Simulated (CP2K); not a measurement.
Crystal: PdPt.

```
CELL_PARAMETERS angstrom
4.83205 0.00000 0.00000
4.03992 2.65099 0.00000
4.03992 1.20715 2.36020
ATOMIC_POSITIONS crystal
Pt 0.50000 0.50000 0.50000
Pd 0.00000 0.00000 0.00000
```

The cell comes from a database or a generator and needn't be the stable form of this composition.

Base run:

| Quantity | Value |
| --- | --- |
| Program | CP2K 2026.2 |
| Functional | PBE |
| Potentials or basis | POTENTIAL_UZH Pt GTH-PBE-q18, Pd GTH-PBE-q18; ccGRB-D basis |
| Density cutoff | 7483 eV |
| k mesh | 11 × 11 × 11 |
| Occupations | fermi-dirac, width 0.05 eV |
| Spin | no spin polarisation |

Its results: band gap on the k mesh none (metal or under the smearing width); pressure 9.5 GPa.

The run is repeated on the same cell with these changes: potentials or basis from POTENTIAL_UZH Pt GTH-PBE-q18, Pd GTH-PBE-q18; ccGRB-D basis to POTENTIAL_UZH Pt GTH-PBE-q18, Pd GTH-PBE-q18; DZVP-MOLOPT-PBE-GTH basis; basis sets from Pt ccGRB-D-q18, Pd ccGRB-D-q18 to Pt DZVP-MOLOPT-PBE-GTH-q18, Pd DZVP-MOLOPT-PBE-GTH-q18. What comes out?

Band gap on the k mesh none (metal or under the smearing width); pressure 5.9 GPa.

Caveats: the basis of atomic orbitals isn't converged, which shifts pressures, moduli and gaps.

Timing: of two timed runs behind this (PBE single point; inputs of 2 atoms), the shorter took 2 min of wall time and the longer 2.8 min, on one thread of Arm Neoverse V2. Launch command: `OMP_NUM_THREADS=1 cp2k.psmp -i pdpt_scf.inp -o pdpt_scf.out`. The hosts were shared with other jobs.
